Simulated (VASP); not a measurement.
# CaF2 (Fluorite) (Fm-3m) in VASP: further runs, part 3 of 3

VASP 6.6.1. Earlier steps stand in the parts before.

## Step 4: Phonons, PBE

File POSCAR:

```
CaF2
1.0
    0.0000000000      2.7310000000      2.7310000000
    2.7310000000      0.0000000000      2.7310000000
    2.7310000000      2.7310000000      0.0000000000
Ca F
1 2
Direct
    0.0000000000      0.0000000000      0.0000000000
    0.7500000000      0.7500000000      0.7500000000
    0.2500000000      0.2500000000      0.2500000000
```

File INCAR.step1:

```
SYSTEM = CaF2
PREC = Accurate
ENCUT = 600
EDIFF = 1E-8
ISMEAR = 0
SIGMA = 0.02
LREAL = .FALSE.
LASPH = .TRUE.
NELM = 100
ALGO = Normal
ISIF = 3
LWAVE = .FALSE.
LCHARG = .FALSE.
GGA = PE
IBRION = 2
NSW = 40
EDIFFG = -0.002
```

File INCAR.step2:

```
SYSTEM = CaF2
PREC = Accurate
ENCUT = 600
EDIFF = 1E-8
ISMEAR = 0
SIGMA = 0.02
LREAL = .FALSE.
LASPH = .TRUE.
NELM = 100
ALGO = Normal
ISIF = 2
LWAVE = .FALSE.
LCHARG = .FALSE.
GGA = PE
IBRION = 8
NSW = 1
```

File KPOINTS:

```
regular mesh
0
G
  6 6 6
  0 0 0
```

Potentials or basis: VASP PAW PBE potentials, release 64 (Ca_sv, F).

Started as:

```sh
cat potpaw_PBE.64/Ca_sv/POTCAR potpaw_PBE.64/F/POTCAR > POTCAR
cp INCAR.step1 INCAR
mpirun -np 1 vasp_std > vasp.out
cp CONTCAR POSCAR
cp INCAR.step2 INCAR
mpirun -np 1 vasp_std > vasp.out
```

OUTCAR:

```text
SYSTEM = CaF2
   PREC = Accurate
   ENCUT = 600
   EDIFF = 1E-8
   ISMEAR = 0
   LREAL = .FALSE.
   LASPH = .TRUE.
   NELM = 100
   ISIF = 2
   GGA = PE
   IBRION = 8
   NSW = 1

 ion  position               nearest neighbor table
   1  0.000  0.000  0.000-   2 2.39   2 2.39   2 2.39   3 2.39   3 2.39   3 2.39   3 2.39   2 2.39

   2  0.750  0.750  0.750-   1 2.39   1 2.39   1 2.39   1 2.39
   3  0.250  0.250  0.250-   1 2.39   1 2.39   1 2.39   1 2.39

  LATTYP: Found a face centered cubic cell.
 ALAT       =     5.5144748297

  Lattice vectors:

 A1 = (   0.0000000000,   2.7572374149,   2.7572374149)
 A2 = (   2.7572374149,   0.0000000000,   2.7572374149)
 A3 = (   2.7572374149,   2.7572374149,   0.0000000000)
[... 542 lines left out ...]
          X           Y           Z          XY          YZ          ZX
  --------------------------------------------------------------------------------
  x    -0.00000     0.00000     0.00000     0.00000    -2.10010     0.00000
  y    -0.00000     0.00000    -0.00000     0.00000     0.00000    -2.10010
  z     0.00000     0.00000     0.00000    -2.10010     0.00000     0.00000

 SECOND DERIVATIVES (NOT SYMMETRIZED)
 ------------------------------------
               1X          1Y          1Z          2X          2Y          2Z          3X          3Y          3Z
  1X    -3.920942    0.000000    0.000000    1.960471    0.000000    0.000000    1.960471    0.000000    0.000000
  1Y     0.000000   -3.920942    0.000000    0.000000    1.960471    0.000000    0.000000    1.960471    0.000000
  1Z     0.000000    0.000000   -3.920942    0.000000    0.000000    1.960471    0.000000    0.000000    1.960471
  2X     1.972508    0.000000    0.000000   -4.299043    0.000000    0.000000    2.326536    0.000000    0.000000
  2Y     0.000000    1.972508    0.000000    0.000000   -4.299043    0.000000    0.000000    2.326536    0.000000
  2Z     0.000000    0.000000    1.972508    0.000000    0.000000   -4.299043    0.000000    0.000000    2.326536
  3X     1.972508    0.000000    0.000000    2.326536    0.000000    0.000000   -4.299043    0.000000    0.000000
  3Y     0.000000    1.972508    0.000000    0.000000    2.326536    0.000000    0.000000   -4.299043    0.000000
  3Z     0.000000    0.000000    1.972508    0.000000    0.000000    2.326536    0.000000    0.000000   -4.299043

 Eigenvectors and eigenvalues of the dynamical matrix
 ----------------------------------------------------

   1 f  =    9.232274 THz    58.008090 2PiTHz  307.955524 cm-1    38.181602 meV
             X         Y         Z           dx          dy          dz
      0.000000  0.000000  0.000000     0.000000   -0.000000    0.000000
      4.135856  4.135856  4.135856    -0.641310   -0.163931   -0.248694
      1.378619  1.378619  1.378619     0.641310    0.163931    0.248694
[... 43 lines left out ...]
   9 f/i=    0.010738 THz     0.067470 2PiTHz    0.358186 cm-1     0.044409 meV
             X         Y         Z           dx          dy          dz
      0.000000  0.000000  0.000000    -0.273508    0.650248    0.131276
      4.135856  4.135856  4.135856    -0.187734    0.446325    0.090107
      1.378619  1.378619  1.378619    -0.187734    0.446325    0.090107

--------------------------------------------------------------------------------------------------------

 ELASTIC MODULI CONTR FROM IONIC RELAXATION (kBar)
 Direction    XX          YY          ZZ          XY          YZ          ZX
 --------------------------------------------------------------------------------
 XX          -0.0000      0.0000      0.0000      0.0000     -0.0000     -0.0000
 YY           0.0000     -0.0000     -0.0000      0.0000      0.0000      0.0000
 ZZ           0.0000     -0.0000     -0.0000      0.0000      0.0000     -0.0000
 XY           0.0000      0.0000      0.0000    -50.8795     -0.0000     -0.0000
 YZ          -0.0000      0.0000      0.0000     -0.0000    -50.8795      0.0000
 ZX          -0.0000      0.0000     -0.0000     -0.0000      0.0000    -50.8795
 --------------------------------------------------------------------------------
```

OSZICAR.step1:

```text
N       E                     dE             d eps       ncg     rms          rms(c)
DAV:   1     0.242420488059E+03    0.24242E+03   -0.15163E+04   512   0.171E+03
DAV:   2    -0.782958927272E+01   -0.25025E+03   -0.24696E+03   648   0.414E+02
DAV:   3    -0.182637899376E+02   -0.10434E+02   -0.10425E+02   640   0.959E+01
[... 22 lines left out ...]
DAV:   7    -0.173420230120E+02    0.64236E-05   -0.15480E-05   712   0.463E-02    0.704E-03
DAV:   8    -0.173420209845E+02    0.20275E-05   -0.27089E-06   784   0.193E-02    0.164E-03
DAV:   9    -0.173420212729E+02   -0.28840E-06   -0.10941E-07   568   0.370E-03    0.800E-04
DAV:  10    -0.173420213626E+02   -0.89702E-07   -0.21071E-08   600   0.153E-03    0.250E-04
DAV:  11    -0.173420213684E+02   -0.58390E-08   -0.24019E-09   272   0.546E-04
   2 F= -.17342021E+02 E0= -.17342021E+02  d E =-.840090E-02
```

What came out:

```yaml
Relaxed_volume: 13.97 Å³/atom
Relaxed_cell: a = 3.899 Å, b = 3.899 Å, c = 3.899 Å, α = 60.00°, β = 60.00°, γ = 60.00°
Space_group_after_relaxing_to_0.05_Å: Fm-3m (No. 225)
Highest_phonon_frequency_at_Γ_LO-TO_splitting_left_out: 308 cm⁻¹
```

Step by step:
| step | energy change (eV) | largest force (eV/Å) | pressure (GPa) | volume (Å³) |
| --- | --- | --- | --- | --- |
| 1 | 0.0000 | 0.0000 | 2.35 | 40.74 |
| 2 | -0.0084 | 0.0000 | -0.02 | 41.92 |

Final structure:
```
Ca F
1.0
     0.00000    2.75724    2.75724
     2.75724    0.00000    2.75724
     2.75724    2.75724    0.00000
Ca F
1 2
Direct
  0.00000 0.00000 0.00000
  0.75000 0.75000 0.75000
  0.25000 0.25000 0.25000
```

Phonon frequencies in cm⁻¹ (negative: imaginary):
| q point | frequencies |
| --- | --- |
| (0.000, 0.000, 0.000) | 0 0 0 234 234 234 308 308 308 |

## Step 5: Elastic constants, PBE

POSCAR is that of step 4.

File INCAR.step1:

```
PREC = Accurate
ENCUT = 600
EDIFF = 1E-8
ISMEAR = 0
SIGMA = 0.02
LREAL = False
LASPH = True
NELM = 80
ALGO = Normal
ISIF = 3
LWAVE = False
LCHARG = False
GGA = PE
IBRION = 2
NSW = 40
EDIFFG = -0.002
```

File INCAR.step2:

```
PREC = Accurate
ENCUT = 600
EDIFF = 1E-8
ISMEAR = 0
SIGMA = 0.02
LREAL = False
LASPH = True
NELM = 80
ALGO = Normal
ISIF = 3
LWAVE = False
LCHARG = False
GGA = PE
IBRION = 6
NFREE = 2
POTIM = 0.015
NSW = 1
```

File KPOINTS:

```
Automatic mesh
0
Gamma
  6 6 6
```

Started as:

```sh
cat potpaw_PBE.64/Ca_sv/POTCAR potpaw_PBE.64/F/POTCAR > POTCAR
cp INCAR.step1 INCAR
mpirun -np 1 vasp_std > vasp.out
cp CONTCAR POSCAR
cp INCAR.step2 INCAR
mpirun -np 1 vasp_std > vasp.out
```

Results (log left out):

```yaml
Relaxed_volume: 13.97 Å³/atom
Relaxed_cell: a = 3.899 Å, b = 3.899 Å, c = 3.899 Å, α = 60.00°, β = 60.00°, γ = 60.00°
Space_group_after_relaxing_to_0.05_Å: Fm-3m (No. 225)
Elastic_constants_C11_C12_C44: 153, 40, 29 GPa
Voigt_bulk_modulus: 77 GPa
Highest_phonon_frequency_at_Γ_LO-TO_splitting_left_out: 308 cm⁻¹
```

Step by step:
```
step  energy change (eV)  largest force (eV/Å)  pressure (GPa)  volume (Å³)
   1              0.0000                0.0000            2.35        40.74
   2             -0.0084                0.0000           -0.02        41.92
```

Final structure:
```yaml
crystal:
  lattice:
    - [0.00000, 2.75724, 2.75724]
    - [2.75724, 0.00000, 2.75724]
    - [2.75724, 2.75724, 0.00000]
  atoms:
    - { symbol: Ca, position: [0.00000, 0.00000, 0.00000] }
    - { symbol: F, position: [0.75000, 0.75000, 0.75000] }
    - { symbol: F, position: [0.25000, 0.25000, 0.25000] }
```

Phonon frequencies in cm⁻¹ (negative: imaginary):
| q point | frequencies |
| --- | --- |
| (0.000, 0.000, 0.000) | 0 0 0 234 234 234 308 308 308 |

Elastic tensor in Voigt notation (GPa, in the Cartesian axes of the cell as first typed):
```
153  40  40   0   0   0
 40 153  40   0   0   0
 40  40 153   0   0   0
  0   0   0  29   0   0
  0   0   0   0  29   0
  0   0   0   0   0  29
```

Clamped-ion elastic tensor (GPa):
```
153  40  40   0   0   0
 40 153  40   0   0   0
 40  40 153   0   0   0
  0   0   0  34   0   0
  0   0   0   0  34   0
  0   0   0   0   0  34
```

## Step 6: Summary

```tsv
task	cell	k mesh	cutoff (eV)	ions in elastic constants	gap on the mesh (eV)	pressure (GPa)
electric field gradients	as given	8 × 8 × 8	520	-	7.28	2.5
core levels	as given	8 × 8 × 8	520	-	7.28	2.5
phonons	relaxed	6 × 6 × 6	600	-	-	-
elastic constants	relaxed	6 × 6 × 6	600	relaxed	-	-
```

Alike in all rows: level PBE; potentials or basis VASP PAW PBE potentials, release 64 (Ca_sv, F); no spin polarisation; smearing gaussian 0.02 eV.

Absolute energies hang on the potentials; compare differences alone.
